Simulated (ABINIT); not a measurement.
A run of ABINIT 10.8.3 (patched build) is set up as follows.

File run.abi:

```
# Pseudopotentials
pp_dirpath "./"
pseudos "Au.GGA_PBE-JTH.xml, Mn.GGA_PBE-JTH.xml"

# Structure
acell 3.188725 3.188725 3.309863 Angstrom
rprim
     1.0000000000     0.0000000000     0.0000000000
     0.0000000000     1.0000000000     0.0000000000
     0.0000000000     0.0000000000     1.0000000000
ntypat 2
znucl 79 25
natom 2
typat 1 2
xred
     0.0000000000     0.0000000000     0.0000000000
     0.5000000000     0.5000000000     0.5000000000

# Plane-wave basis
ecut 707.496042 eV
pawecutdg 48.0
pawxcdev 0

# k points
kptopt 1
ngkpt 8 8 8
nshiftk 1
shiftk 0.0 0.0 0.0

# Exchange and correlation
ixc 11

# Bands and occupations
nband 18
occopt 5
tsmear 0.00734986

# Spin
nsppol 2
spinat
     0.0000000000     0.0000000000     0.0000000000
     0.0000000000     0.0000000000     4.0000000000

# SCF cycle
nstep 100
tolvrs 1.0e-9

# Output
iomode 3
prtwf 0
prtden 0
prteig 0
prtebands 0
enunit 2
```

Potentials or basis: JTH PAW PBE v2.0.

Run with:

```bash
$ abinit run.abi > log 2>&1
```

**Question.** What does it give for the pressure?

**Answer.** -1.3 GPa.

**Question.** What does it give for the net moment?

**Answer.** 4.10 μB per cell.

**Question.** What does it give for the site moments?

**Answer.** Au +0.07; Mn +3.80 μB.

**Question.** What does it give for the band gap on the k mesh?

**Answer.** None (metal or under the smearing width).

Stress tensor (GPa, compression positive):
```
-1.18  0.00  0.00
 0.00 -1.18  0.00
 0.00  0.00 -1.68
```

The run has no spin-orbit coupling, so splittings on Au are missing.

Time and hardware: the PBE single point behind this (2 atoms in its input) took 3 min of wall time on one thread of Arm Neoverse V2. The host was shared with other jobs.
